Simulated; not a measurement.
**Ir under changes of volume**

One of the cells (14.627 Å³/atom); the others are scaled copies at fixed shape and fractional positions:

```
Ir
1.0
     2.75138    0.00000    0.00000
    -1.37569    2.38276    0.00000
     0.00000    0.00000    4.46229
Ir
2
Direct
  0.33333 0.66667 0.25000
  0.66667 0.33333 0.75000
```

This isn't the form of Ir at room conditions, which is fcc.

- Program: an electronic-structure code
- Functional: r2SCAN
- Potentials or basis: all-electron LAPW, scalar-relativistic
- Cutoff: 277 eV (chosen from the basis error)
- Basis error allowed: 0.001 eV/atom
- k mesh: 11 × 11 × 6
- Occupations: fermi-dirac, width 0.05 eV
- Spin: no spin polarisation

```tsv
volume (Å³/atom)	energy over the lowest point (meV/atom)	pressure (GPa)
13.749	?	?
14.042	4.15	6.4
14.335	0.00	-1.5
14.627	9.50	-8.5
14.920	31.05	-14.7
15.212	63.21	-20.1
15.505	104.70	-24.9
```

**Question.** What does the run at 13.749 Å³/atom give?

**Answer.** Energy over the lowest point 23.74 meV/atom; pressure 15.4 GPa.

Worked out: A Birch-Murnaghan fit of order 3 (a polynomial in V^(-2/3)) to the other rows has its minimum at 14.27 Å³/atom with B0 = V·E''(V) = 375 GPa and B' = 5.2 at fixed shape and positions, which overstates the stiffness. It gives 23.90 meV/atom at 13.749 Å³/atom, against the run's 23.74, and -dE/dV = 15.4 GPa, against 15.4.

Energies are extrapolated to zero smearing.

Timing: 7 timed runs behind this (r2SCAN single point; inputs of 2 atoms) took 34 to 46 s of wall time each (median 40 s), on one thread of Intel Xeon at 2.7 GHz. Launch command: `dft run input.yaml --threads 1 --pin off --max-ram 3072MiB --backend cpu --events-out ev --progress --plain --runs-dir out`. The hosts were shared, and the program was a development build.
